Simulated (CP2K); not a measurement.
The system is MnH2O2 (Pyrochroite).

```
Mn O H
1.0
     3.25000    0.00000    0.00000
    -1.62500    2.81458    0.00000
     0.00000    0.00000    4.48000
Mn O H
1 2 2
Cartesian
  0.0000 0.0000 0.0000
  1.6250 0.9382 3.4675
  0.0000 1.8764 1.0125
  1.6250 0.9382 2.4819
  0.0000 1.8764 1.9981
```

```yaml
Program: CP2K 2026.2
Task: single point
Functional: PBE
Potentials_or_basis: GTH_POTENTIALS Mn GTH-PBE-q15; POTENTIAL_UZH O GTH-PBE-q6, H GTH-PBE-q1; TZVP-MOLOPT-SR-GTH, TZVP-MOLOPT-PBE-GTH basis
Density_cutoff: 8163 eV
k_mesh: 9 × 9 × 6
Occupations: fermi-dirac, width 0.05 eV
Spin: collinear spin, ferromagnetic start
Starting_moments: "[4.0, 0.0, 0.0, 0.0, 0.0] μB"
```

On this cell: pressure 12.0 GPa; largest force 1.103 eV/Å; net moment 5.00 μB per cell; site moments Mn +4.92; O +0.00; H +0.04 μB.

The same run follows on a disturbed copy (atoms moved at random, drawn with an rms of 0.05 Å):

```
Mn O H
1.0
     3.25000    0.00000    0.00000
    -1.62500    2.81458    0.00000
     0.00000    0.00000    4.48000
Mn O H
1 2 2
Direct
  0.99706 0.98928 0.99810
  0.67188 0.34372 0.78461
  0.34697 0.68300 0.20710
  0.65635 0.33519 0.54890
  0.33304 0.66678 0.44588
```

Problem. What changes?

Solution. The energy moves by +87.7 meV/atom; pressure 9.4 GPa; largest force 4.496 eV/Å; net moment 5.00 μB per cell; site moments Mn +4.91; O -0.01; H +0.05 μB.

Forces on the atoms (eV/Å):
```
Mn   0.020  0.605 -0.090
O   -0.067 -0.359 -4.074
O   -0.081 -0.408  4.476
H    0.135  0.042  2.497
H    0.030  0.131 -2.795
```

Stress tensor (GPa, compression positive):
```
18.13  0.10 -0.62
 0.10 17.67  0.27
-0.62  0.27 -7.61
```

Caveats: the basis of atomic orbitals isn't converged, which shifts pressures, moduli and gaps; a cell with one magnetic atom can't hold antiferromagnetic order, which such compounds often take; forces of over 1 eV/Å show positions far from the minimum, so gaps and moduli don't describe the material at rest (some runs).

Of two timed runs behind this (PBE single point; inputs of 5 atoms), the shorter took 98 s of wall time and the longer 3.1 min, on 3 MPI ranks of Arm Neoverse N1. Launch command: `OMP_NUM_THREADS=1 mpirun -n 3 cp2k.psmp -i mnh2o2_scf.inp -o mnh2o2_scf.out`. The hosts were shared with other jobs.
